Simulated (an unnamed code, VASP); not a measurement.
**Two plane-wave programs on CdO (Monteponite)**

The input INCAR:

```
SYSTEM = CdO
  PREC = Accurate
  ENCUT = 600
  EDIFF = 1E-6
  ISMEAR = -1
  SIGMA = 0.05
  LREAL = .FALSE.
  LASPH = .TRUE.
  NELM = 60
  ALGO = Fast
  ISIF = 3
  LWAVE = .FALSE.
  LCHARG = .FALSE.
  GGA = PE
  IVDW = 13
  IBRION = 2
  NSW = 60
  EDIFFG = -0.01
```

Contents of KPOINTS:

```
regular mesh
0
G
  10 10 10
  0 0 0
```

POSCAR

```
CdO
1.0
    0.0000000000      2.3495000000      2.3495000000
    2.3495000000      0.0000000000      2.3495000000
    2.3495000000      2.3495000000      0.0000000000
Cd O
1 1
Direct
    0.0000000000      0.0000000000      0.0000000000
    0.5000000000      0.5000000000      0.5000000000
```

input.yaml

```yaml
crystal:
  lattice:
    - [0.0, 2.3495, 2.3495]
    - [2.3495, 0.0, 2.3495]
    - [2.3495, 2.3495, 0.0]
  atoms:
    - { symbol: Cd, position: [0.0, 0.0, 0.0] }
    - { symbol: O, position: [0.5, 0.5, 0.5] }
hamiltonian:
  xc: pbe
  pseudopotentials: { kind: paw }
  dispersion: d4
kpoints:
  mp_grid: { grid: [10, 10, 10] }
scf:
  occupations: { method: fermi_dirac, width: 0.05 }
output:
  forces: true
  stress: true
relax:
  f_tol: 0.01
  max_steps: 40
  cell: { stress_tol: 0.05 }
```

Alike in both runs: task relaxation of cell and atoms; functional PBE; dispersion D4; k mesh 10 × 10 × 10; occupations fermi-dirac, width 0.05 eV; no spin polarisation.

```csv
,VASP,unnamed code
version,VASP 6.6.1,unnamed code
potentials or method,"VASP PAW PBE potentials, release 64 (Cd, O)",unnamed-code PAW
plane-wave cutoff (eV),600,420
valence electrons in the cell,18,26
```

```csv
,VASP,unnamed code,unnamed code less VASP
relaxed volume (Å³/atom),13.31,13.20,-0.113
relaxed cell length with the largest relative difference (Å),3.352,3.342,-0.0095
energy change over the relaxation (meV/atom),-4,-2,+2.2
```

The two sets of potentials don't hold the same shells in valence.

Caveats: pairwise dispersion overbinds metals, which lowers pressure and volume (VASP); the plane-wave basis is chosen anew once the cell has moved, so the energies of steps on either side of that aren't comparable (unnamed code); the pressure holds a Pulay correction of +0.5 GPa for the finite cutoff (unnamed code). Zero-point motion and thermal expansion aren't in these numbers.

How long it took:

- unnamed code: 5.3 s of wall time on 2 threads of an Arm Neoverse V1, started by `dft run input.yaml --threads 2 --pin off --max-ram 5632MiB --backend cpu --events-out ev --progress --plain --runs-dir out`.

Each run was timed once on a host shared with other jobs, which can slow it. The unnamed code's time covers its whole relaxation, of 6 steps. The unnamed code was a development build. These times show the scale of the cost.
